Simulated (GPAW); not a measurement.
The system is CdS (Hawleyite).

```
Cd S
1.0
     0.00000    2.91650    2.91650
     2.91650    0.00000    2.91650
     2.91650    2.91650    0.00000
Cd S
1 1
Direct
  0.00000 0.00000 0.00000
  0.75000 0.75000 0.75000
```

* Program: GPAW 26.7.0
* Task: relaxation of cell and atoms
* Functional: LDA
* Potentials or basis: the program's PAW data sets (release 1.2.1) made for this functional
* Cutoff: 600 eV
* Basis: pw
* k mesh: 8 × 8 × 8
* Occupations: fermi-dirac, width 0.05 eV
* Spin: no spin polarisation

At the start: pressure -2.7 GPa; volume 24.81 Å³/atom.

Q: Where does the relaxation end?

A: Over 4 steps the energy falls by 8.8 meV/atom and the volume is 23.77 Å³/atom (-4.2 %); space group F-43m (No. 216, to 0.05 Å).

Step by step:
```tsv
step	energy change (eV)	largest force (eV/Å)	pressure (GPa)	volume (Å³)
1	0.0000	0.0000	-2.67	49.62
2	-0.0065	0.0000	-2.17	49.18
3	-0.0175	0.0000	0.14	47.43
4	-0.0175	0.0000	-0.01	47.53
```

Final structure:
```yaml
crystal:
  lattice:
    - [0.00000, 2.87511, 2.87511]
    - [2.87511, 0.00000, 2.87511]
    - [2.87511, 2.87511, 0.00000]
  atoms:
    - { symbol: Cd, position: [0.00000, 0.00000, 0.00000] }
    - { symbol: S, position: [0.75000, 0.75000, 0.75000] }
```

Caveat: the real-space grid changes only in steps as the cell moves.

The LDA cell relaxation behind this (2 atoms in its input) took 55 s on one thread of Arm Neoverse V1. The host was shared, so the time is rough.
